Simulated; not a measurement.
# HfS2 (P-3m1): relaxation of cell and atoms with RPBE+D4

Aim: the relaxation of cell and atoms of HfS2 with RPBE+D4.

Everything below comes from runs of the program. Logs are shortened: lines on timing, memory, paths and dates and some standing lists are left out, and cuts for length are marked.

## Step 1: The structure

Symmetry: P-3m1, No. 164, trigonal system. The conventional cell has a = 3.640 Å, b = 3.640 Å, c = 6.056 Å, α = 90.00°, β = 90.00°, γ = 120.00°. Around Hf (site symmetry -3m) lie 6 S at 2.54 Å. S (site symmetry 3m) is surrounded by 3 Hf at 2.54 Å.

The cell is a database's computed one.

## Step 2: Relaxation of cell and atoms, RPBE+D4

input.yaml

```yaml
crystal:
  lattice:
    - [3.63966418, 0.0, 0.0]
    - [-1.81983209, 3.1520416411, 0.0]
    - [0.0, 0.0, 6.05556247]
  atoms:
    - { symbol: Hf, position: [0.0, 0.0, 0.0] }
    - { symbol: S, position: [0.3333333333, 0.6666666667, 0.23604795] }
    - { symbol: S, position: [0.6666666667, 0.3333333333, 0.76395205] }
hamiltonian:
  xc: rpbe
  pseudopotentials: { kind: paw }
  dispersion: d4
kpoints:
  mp_grid: { grid: [8, 8, 5] }
scf:
  occupations: { method: fermi_dirac, width: 0.05 }
output:
  forces: true
  stress: true
  eigenvalues: true
relax:
  f_tol: 0.01
  max_steps: 40
  cell: { stress_tol: 0.05 }
```

Potentials or basis: built-in PAW.

On the command line:

```bash
$ dft run input.yaml --threads 2 --pin off --max-ram 5632MiB --backend cpu --events-out ev --progress --plain --runs-dir out
```

The log of the run:

```text
Warning: RAYON_NUM_THREADS=2 ignored (pool sized by the plan → 2); use --threads N
Engine: dft, x86_64-unknown-linux-gnu
Pseudopotentials: kind: paw
Pseudopotential: Hf, paw, valence charge 26, recommended cutoff 420 eV (normal), Hf.paw
Pseudopotential: S, paw, valence charge 6, recommended cutoff 420 eV (normal), S.paw
Functional definition: RPBE
  parameter kappa = 0.804
  parameter beta = 0.06672455060314922
  exchange = rpbe_x(kappa = kappa, mu = beta*pi^2/3)
  correlation = pbe_c(beta = beta)
Crystal: 3 atoms, lattice volume = 69.472 Å³
Basis set: ecut = 420 eV, 1317 PW (Γ), exchange–correlation on 50×50×90 points (8 copies of the dense FFT grid, shifted against one another)
Bands: 23, of which v1, the nominal top of the filled ones, is band 19 counted from 1 (18 counted from 0)
Symmetry: 12 space group operations
Space group: P-3m1 (ITA 164), of the structure as read, at distance tolerance 4.1e-5 Å
k-points: 40 of 320
Non-local potential: Hf, projectors of the file, l = 0: 3, l = 1: 2, l = 2: 2, l = 3: 3
Non-local potential: S, projectors of the file, l = 0: 2, l = 1: 2, l = 2: 2
PAW form: soft (Blöchl's): semilocal exchange-correlation on the pseudo side does not see the compensation charge
PAW frozen core: Hf, regenerated for the run's functional, and the local potential with it (the file was generated under x = pbe(κ = 0.804, μ = 0.2195149727645171), c = pbe(β = 0.06672455060314922))
PAW frozen core: S, regenerated for the run's functional, and the local potential with it (the file was generated under x = pbe(κ = 0.804, μ = 0.2195149727645171), c = pbe(β = 0.06672455060314922))
PAW one-centre angular grid: Hf, 590 points (default); XC on 64 Gauss nodes
PAW one-centre angular grid: S, 110 points (default); XC on 64 Gauss nodes
Initial density: superposition of atomic densities (neutral atoms: chi_scale 0, normalization atom), corrected by the library's trained network
Initial wavefunctions: pseudopotential atomic-orbital guess
Functional: x = rpbe, c = pbe(β = 0.06672455060314922)
SCF iter   1: F=—  HF=-17550.995775 eV  |F-HF|=—  |Δ(HF+E_count)|=         —  Δρ=2.69e-3  dr2=3.56e-3  ethr=1.77e-3  ⟨swp⟩=5.8  Hψ=3891  notcnv=0
preconditioner: auto → Resta (q_TF=auto, 2.467 Å⁻¹)  ε∞=5.3  [insulator: Δε(μ)=1.285 eV  Ē_g=11.807 eV  σ=0.050 eV  W_gap=1.00  n_scr=22 (ndim 8)  ℏωp=24.4 eV  f_vac=0.109  D(μ)=0.00/eV (n_scr^D=0)  ε∞_Penn≈5.3]
SCF iter   2: F=—  HF=-17550.995161 eV  |F-HF|=—  |Δ(HF+E_count)|=   6.15e-4  Δρ=1.57e-3  dr2=1.18e-3  ethr=9.36e-6  ⟨swp⟩=2.0  Hψ=1789  notcnv=0
SCF iter   3: F=—  HF=-17550.995957 eV  |F-HF|=—  |Δ(HF+E_count)|=   7.97e-4  Δρ=4.21e-4  dr2=1.36e-4  ethr=3.12e-6  ⟨swp⟩=2.0  Hψ=1177  notcnv=0
SCF iter   4: F=—  HF=-17550.995994 eV  |F-HF|=—  |Δ(HF+E_count)|=   3.65e-5  Δρ=1.84e-4  dr2=2.57e-5  ethr=3.59e-7  ⟨swp⟩=2.0  Hψ=1671  notcnv=0
SCF iter   5: F=—  HF=-17550.995982 eV  |F-HF|=—  |Δ(HF+E_count)|=   1.14e-5  Δρ=7.77e-5  dr2=5.69e-6  ethr=6.75e-8  ⟨swp⟩=2.0  Hψ=1509  notcnv=0
SCF iter   6: F=—  HF=-17550.995992 eV  |F-HF|=—  |Δ(HF+E_count)|=   9.87e-6  Δρ=4.15e-5  dr2=2.20e-6  ethr=1.50e-8  ⟨swp⟩=2.0  Hψ=1520  notcnv=0
SCF iter   7: F=—  HF=-17550.995995 eV  |F-HF|=—  |Δ(HF+E_count)|=   2.99e-6  Δρ=2.11e-5  dr2=7.92e-7  ethr=5.79e-9  ⟨swp⟩=2.3  Hψ=1569  notcnv=0
SCF iter   8: F=-17550.995995 eV  HF=-17550.995995 eV  |F-HF|=1.17e-8  |Δ(HF+E_count)|=   2.34e-7  Δρ=2.60e-6  dr2=8.88e-9  ethr=2.63e-10  ⟨swp⟩=3.2  Hψ=3839  notcnv=0
the search or the solves at the SCF's close seem to have found levels that the self-consistency loop had missed (the run counts 1). By its estimate they hold under 1e-12 electrons; where the run keeps them, the occupations were computed again with them
SCF 1 converged in 8 iterations: F = -17550.995995 eV  dr2 = 8.88e-9
relax step   1: F+E_penalty+E_count = -17550.99599527 eV  Δ(F+E_penalty+E_count) = +0.000e0 eV  max|allowed force component| = 2.676e-1 eV/Å  Δτ_max = 0.0000 Å  P = -0.167 GPa  Ω = 69.472 Å³  (8 SCF iters, dr2 threshold 1.00e-7 eV, accepted)
Crystal: 3 atoms, lattice volume = 64.051 Å³
Basis set: ecut = 420 eV, 1249 PW (Γ), exchange–correlation on 50×50×90 points (8 copies of the dense FFT grid, shifted against one another)
Initial density: handed on by an earlier stage of this run
Initial wavefunctions: those handed on with the density
iter 1 solved again at ethr=4.73e-4 eV; its pass at ethr=3.10e-3 eV (dr2=1.80e-1 eV) is discarded
SCF iter   1: F=—  HF=-17551.031010 eV  |F-HF|=—  |Δ(HF+E_count)|=         —  Δρ=9.30e-3  dr2=1.81e-1  ethr=4.73e-4  ⟨swp⟩=1.0  Hψ=5341  notcnv=0
preconditioner: auto → Resta (q_TF=auto, 2.501 Å⁻¹)  ε∞=5.6  [insulator: Δε(μ)=0.658 eV  Ē_g=11.812 eV  σ=0.050 eV  W_gap=1.00  n_scr=22 (ndim 8)  ℏωp=25.4 eV  f_vac=0.029  D(μ)=0.00/eV (n_scr^D=0)  ε∞_Penn≈5.6]
SCF iter   2: F=—  HF=-17550.996962 eV  |F-HF|=—  |Δ(HF+E_count)|=   3.40e-2  Δρ=4.13e-3  dr2=2.04e-2  ethr=4.73e-4  ⟨swp⟩=2.0  Hψ=1292  notcnv=0
SCF iter   3: F=—  HF=-17550.993153 eV  |F-HF|=—  |Δ(HF+E_count)|=   3.81e-3  Δρ=1.69e-3  dr2=3.60e-3  ethr=5.37e-5  ⟨swp⟩=2.0  Hψ=1488  notcnv=0
[... 40 lines left out ...]
SCF iter   1: F=—  HF=-17551.028196 eV  |F-HF|=—  |Δ(HF+E_count)|=         —  Δρ=6.48e-4  dr2=2.66e-4  ethr=8.65e-7  ⟨swp⟩=3.0  Hψ=5975  notcnv=0
[... 5 lines left out ...]
SCF iter   6: F=-17551.028249 eV  HF=-17551.028249 eV  |F-HF|=6.42e-8  |Δ(HF+E_count)|=   6.69e-7  Δρ=5.30e-6  dr2=3.10e-8  ethr=7.89e-10  ⟨swp⟩=6.0  Hψ=4704  notcnv=0
SCF 5 converged in 6 iterations: F = -17551.028249 eV  dr2 = 3.10e-8
relax step   5: F+E_penalty+E_count = -17551.02824892 eV  Δ(F+E_penalty+E_count) = -1.189e-3 eV  max|allowed force component| = 6.007e-3 eV/Å  Δτ_max = 0.0071 Å  P = -0.077 GPa  Ω = 64.823 Å³  energy of the carried Pulay correction = +7.800e-4 eV  (6 SCF iters, dr2 threshold 3.00e-7 eV, accepted)
Crystal: 3 atoms, lattice volume = 64.626 Å³
iter 1 solved again at ethr=4.59e-7 eV; its pass at ethr=3.10e-3 eV (dr2=1.74e-4 eV) is discarded
SCF iter   1: F=—  HF=-17551.028372 eV  |F-HF|=—  |Δ(HF+E_count)|=         —  Δρ=2.88e-4  dr2=1.65e-4  ethr=4.59e-7  ⟨swp⟩=2.0  Hψ=5321  notcnv=0
preconditioner: auto → Resta (q_TF=auto, 2.497 Å⁻¹)  ε∞=5.6  [insulator: Δε(μ)=0.897 eV  Ē_g=11.816 eV  σ=0.050 eV  W_gap=1.00  n_scr=22 (ndim 8)  ℏωp=25.3 eV  f_vac=0.044  D(μ)=0.00/eV (n_scr^D=0)  ε∞_Penn≈5.6]
SCF iter   2: F=—  HF=-17551.028345 eV  |F-HF|=—  |Δ(HF+E_count)|=   2.70e-5  Δρ=1.34e-4  dr2=2.31e-5  ethr=4.33e-7  ⟨swp⟩=2.0  Hψ=1129  notcnv=0
SCF iter   3: F=—  HF=-17551.028371 eV  |F-HF|=—  |Δ(HF+E_count)|=   2.60e-5  Δρ=4.97e-5  dr2=3.54e-6  ethr=6.09e-8  ⟨swp⟩=2.0  Hψ=1505  notcnv=0
SCF iter   4: F=—  HF=-17551.028366 eV  |F-HF|=—  |Δ(HF+E_count)|=   5.62e-6  Δρ=3.10e-5  dr2=9.26e-7  ethr=9.32e-9  ⟨swp⟩=2.0  Hψ=1612  notcnv=0
SCF iter   5: F=—  HF=-17551.028366 eV  |F-HF|=—  |Δ(HF+E_count)|=   5.82e-7  Δρ=1.25e-5  dr2=1.32e-7  ethr=2.44e-9  ⟨swp⟩=2.0  Hψ=1520  notcnv=0
SCF iter   6: F=-17551.028366 eV  HF=-17551.028366 eV  |F-HF|=1.25e-8  |Δ(HF+E_count)|=   2.91e-7  Δρ=3.16e-6  dr2=6.65e-9  ethr=4.14e-11  ⟨swp⟩=4.5  Hψ=4785  notcnv=0
SCF 6 converged in 6 iterations: F = -17551.028366 eV  dr2 = 6.65e-9
relax step   6: F+E_penalty+E_count = -17551.02836642 eV  Δ(F+E_penalty+E_count) = -1.175e-4 eV  max|allowed force component| = 2.588e-3 eV/Å  Δτ_max = 0.0039 Å  P = -0.004 GPa  Ω = 64.626 Å³  energy of the carried Pulay correction = +8.144e-4 eV  (6 SCF iters, dr2 threshold 1.57e-8 eV, accepted)
Basis set: ecut = 420 eV, 1243 PW (Γ), exchange–correlation on 50×50×80 points (8 copies of the dense FFT grid, shifted against one another)
Initial wavefunctions: pseudopotential atomic-orbital guess (no wavefunctions were taken with the density)
iter 1 solved again at ethr=3.04e-7 eV; its pass at ethr=3.10e-3 eV (dr2=1.16e-4 eV) is discarded
SCF iter   1: F=—  HF=-17551.027555 eV  |F-HF|=—  |Δ(HF+E_count)|=         —  Δρ=6.07e-5  dr2=2.82e-7  ethr=3.04e-7  ⟨swp⟩=3.0  Hψ=6321  notcnv=0
preconditioner: auto → Resta (q_TF=auto, 2.497 Å⁻¹)  ε∞=5.6  [insulator: Δε(μ)=0.901 eV  Ē_g=11.816 eV  σ=0.050 eV  W_gap=1.00  n_scr=22 (ndim 8)  ℏωp=25.3 eV  f_vac=0.046  D(μ)=0.00/eV (n_scr^D=0)  ε∞_Penn≈5.6]
SCF iter   2: F=—  HF=-17551.027640 eV  |F-HF|=—  |Δ(HF+E_count)|=   8.58e-5  Δρ=4.97e-5  dr2=9.27e-7  ethr=7.42e-10  ⟨swp⟩=3.4  Hψ=2323  notcnv=0
SCF iter   3: F=—  HF=-17551.027640 eV  |F-HF|=—  |Δ(HF+E_count)|=   2.26e-8  Δρ=2.47e-5  dr2=1.28e-7  ethr=7.42e-10  ⟨swp⟩=2.0  Hψ=1669  notcnv=0
SCF iter   4: F=—  HF=-17551.027640 eV  |F-HF|=—  |Δ(HF+E_count)|=   1.37e-7  Δρ=6.41e-6  dr2=9.43e-9  ethr=3.38e-10  ⟨swp⟩=2.1  Hψ=1521  notcnv=0
SCF iter   5: F=—  HF=-17551.027640 eV  |F-HF|=—  |Δ(HF+E_count)|=   1.11e-8  Δρ=1.09e-6  dr2=3.49e-10  ethr=2.48e-11  ⟨swp⟩=2.0  Hψ=1668  notcnv=0
SCF iter   6: F=—  HF=-17551.027640 eV  |F-HF|=—  |Δ(HF+E_count)|=  9.71e-10  Δρ=2.98e-7  dr2=4.96e-11  ethr=1.00e-12  ⟨swp⟩=2.0  Hψ=1680  notcnv=0
SCF iter   7: F=-17551.027640 eV  HF=-17551.027640 eV  |F-HF|=1.82e-11  |Δ(HF+E_count)|=  1.24e-10  Δρ=7.98e-8  dr2=8.30e-12  ethr=1.00e-12  ⟨swp⟩=6.0  Hψ=4273  notcnv=0
SCF 7 converged in 7 iterations: F = -17551.027640 eV  dr2 = 8.30e-12
relax step   7: F+E_penalty+E_count = -17551.02764045 eV  Δ(F+E_penalty+E_count) = +7.260e-4 eV  max|allowed force component| = 2.801e-3 eV/Å  Δτ_max = 0.0000 Å  P = -0.007 GPa  Ω = 64.626 Å³  stress off target by 9.13e-3 GPa  SCF on the basis re-selected at this cell (its energy is not comparable with the rows above)  (7 SCF iters)
basis re-selected at this cell: Δ(F+E_penalty+E_count) = +7.260e-4 eV, ΔP = -0.003 GPa vs the last step (what re-selecting the basis moved, of the pressure what is left beyond the Pulay correction that the steps carried, after the strain that the cell walked since its last selection, with what the two solves' SCF thresholds leave and, on support functions, any second-order correction that the steps lacked; it is no measure of the basis error at this ecutwfc). The dense FFT grid was sized anew with the basis: this SCF ran on 25×25×40 points, the steps before it on 25×25×45, so part of this shift can come from that change (see relax.cell in the input reference). This SCF's stress stands 9.13e-3 GPa from its target on what of the cell is left free (relax.cell.stress_tol is 5.00e-2 GPa) and its largest allowed force component is 2.80e-3 eV/Å (relax.f_tol is 1.00e-2 eV/Å): within both
SCF converged after 7 iterations
Free energy (F): -17551.027640 eV
Harris-Foulkes:  -17551.027640 eV  (|F-HF|=1.82e-11)
Internal energy: -17551.027637 eV  (E = F + TS)
E sigma→0 (E₀):  -17551.027639 eV
Entropy (-TS):   -0.000004 eV (-0.001 meV/atom)
Fermi energy:    10.295607 eV
--- Per-component energies (eV) ---
  E_band       = -184.282979
  E_kinetic    = 635.192389
  E_local      = -7959.397535  (includes V_loc(G=0)·N_el)
  E_nonlocal   = -1189.280871
  E_hartree    = 3676.685384
  E_xc         = -495.386481
  E_vxc        = -441.094098  (∫ρ·V_xc dr)
  E_paw        = -8145.948387  (= ΣΔE_a)
  E_vpaw       = 1416.926433  (= ΣTr[D̂ρ^β])
  E_aug_tail   = 0.000002  (compensation charges beyond the density's cutoff)
  E_ewald      = -4071.041303
  E_disp       = -1.591721  (pairwise vdW)
  E_core_change = -0.259113  (= ΣΔE_core)
  E_smearing   = -0.000004  (= −TS)
  E_closure    = 0.000000  (closes the sum)
  Σ components = -17551.027640   (vs F -17551.027640, Δ=0.00e0)
--- Forces (eV/Å), atoms counted from 1 ---
  atom   1  Hf     0.00000000    -0.00000000     0.00000000
  atom   2  S      0.00000000    -0.00000000     0.00280063
  atom   3  S      0.00000000     0.00000000    -0.00280063
  max |Σ_I F_I| component: 9.25e-18 eV/Å
--- Stress (GPa, compression-positive) ---
       -0.005884       0.000000       0.000000
        0.000000      -0.005884       0.000000
        0.000000       0.000000      -0.009127
  P = ⅓ Tr σ = -0.0070 GPa (-0.070 kbar)
--- Band table (eV; the first three rows and the last of 40) ---
  k-point 0: bands = ["-52.3252", "-21.0028", "-20.8848", "-20.8848", "-3.5020", "-2.4259", "-2.2630", "-2.2436", "-2.2436", "-2.2345", "-2.2345", "-2.2227", "-1.5009", "4.7827", "6.9479", "6.9479", "9.6606", "9.6606", "9.8801", "11.7542", "11.7542", "12.3087", "14.9872"]
  k-point 1: bands = ["-52.3252", "-21.0029", "-20.8848", "-20.8848", "-3.4122", "-2.4513", "-2.2630", "-2.2436", "-2.2436", "-2.2345", "-2.2345", "-2.2227", "-1.6428", "5.1336", "6.9681", "6.9681", "9.1950", "9.5927", "9.5927", "11.7338", "11.7338", "12.4788", "15.1701"]
  k-point 2: bands = ["-52.3252", "-21.0031", "-20.8848", "-20.8848", "-3.2167", "-2.5393", "-2.2630", "-2.2436", "-2.2436", "-2.2344", "-2.2344", "-2.2227", "-1.8674", "5.9306", "7.0023", "7.0023", "8.0332", "9.4856", "9.4856", "11.7002", "11.7002", "12.5978", "15.4975"]
  k-point 39: bands = ["-52.3174", "-21.0514", "-20.9957", "-20.9579", "-2.3654", "-2.3370", "-2.2507", "-2.2495", "-2.2444", "-2.2404", "-2.2267", "-1.8743", "-1.6412", "5.4517", "5.9724", "6.5488", "7.3327", "7.7866", "8.1189", "12.1837", "13.2403", "13.3899", "15.4970"]
--- Relaxed structure (6 steps of the walk, 5 accepted, 1 SCFs on fresh bases) ---
  F+E_penalty+E_count = -17551.02764045 eV   max|allowed force component| = 2.801e-3 eV/Å   (the final SCF, on the basis selected at the relaxed cell)
  cell:  # Å, volume = 64.6257 Å³
    - [3.6077053351598294, 3.634128503763037e-33, -1.669702180949284e-17]
    - [-1.8038526675799147, 3.1243644696170647, 8.34851090474642e-18]
    - [-2.777999662340425e-17, -2.3641651536297857e-33, 5.73340467585872]
  atoms:
    - { symbol: Hf, position: [4.267222370175812e-35, -5.176615137458552e-35, 1.0601437130068592e-35] }
    - { symbol: S, position: [0.3333333333333333, 0.6666666666666666, 0.25445955238173323] }
    - { symbol: S, position: [0.6666666666666666, 0.3333333333333333, 0.7455404476182667] }
```

Wall time 29 s (2 threads of Intel Xeon at 2.70GHz, shared host); peak memory 0.43 GiB.

What came out:

```
Free energy                            : -17551.0276 eV
Relaxed volume                         : 21.54 Å³/atom
Relaxed cell                           : a = 3.608 Å, b = 3.608 Å, c = 5.733 Å, α = 90.00°, β = 90.00°, γ = 120.00°
Space group after relaxing (to 0.05 Å) : P-3m1 (No. 164)
Energy gained by relaxing              : 10.5 meV/atom
Ionic steps                            : 6
Pressure after relaxing                : 0.0 GPa
Band gap on the k mesh                 : 0.90 eV, indirect (least direct gap 1.86 eV)
```

Forces on the atoms (eV/Å):
```
Hf   0.000  0.000  0.000
S    0.000  0.000  0.003
S    0.000  0.000 -0.003
```

Step by step:
| step | energy change (eV) | largest force (eV/Å) | volume (Å³) |
| --- | --- | --- | --- |
| 1 | 0.0000 | 0.2676 | 69.47 |
| 2 | -0.0214 | 0.0410 | 67.34 |
| 3 | -0.0311 | 0.0265 | 65.22 |
| 4 | -0.0323 | 0.0060 | 64.82 |
| 5 | -0.0324 | 0.0026 | 64.63 |
| 6 | -0.0316 | 0.0028 | 64.63 |

Final structure:
```xyz
3
Lattice="3.6077 0.0000 0.0000 -1.8039 3.1244 0.0000 0.0000 0.0000 5.7334" Properties=species:S:1:pos:R:3 pbc="T T T"
Hf    0.0000    0.0000    0.0000
S     0.0000    2.0829    1.4589
S     1.8039    1.0415    4.2745
```

Levels at points of the mesh, in eV from the valence-band top:
```
            k point  band 15  band 16  band 17  band 18  band 19  band 20  band 21  band 22  band 23
 (0.00, 0.00, 0.00)    -2.93    -2.93    -0.22    -0.22     0.00     1.87     1.87     2.43     5.11
(0.00, -0.50, 0.00)    -3.00    -2.76    -2.62    -2.28    -1.54     1.02     4.00     4.08     6.15
```

Caveat: odd divisions of the mesh miss points on the zone boundary, where band edges often lie, so the gap on the mesh can be too wide; the plane-wave basis is chosen anew once the cell has moved, so the energies of steps on either side of that aren't comparable; spin-orbit coupling is left out, which moves the levels of the heavy elements; the PAW data sets come from PBE, with cores solved anew for the run's functional, which leaves a small shift of forces and pressure.
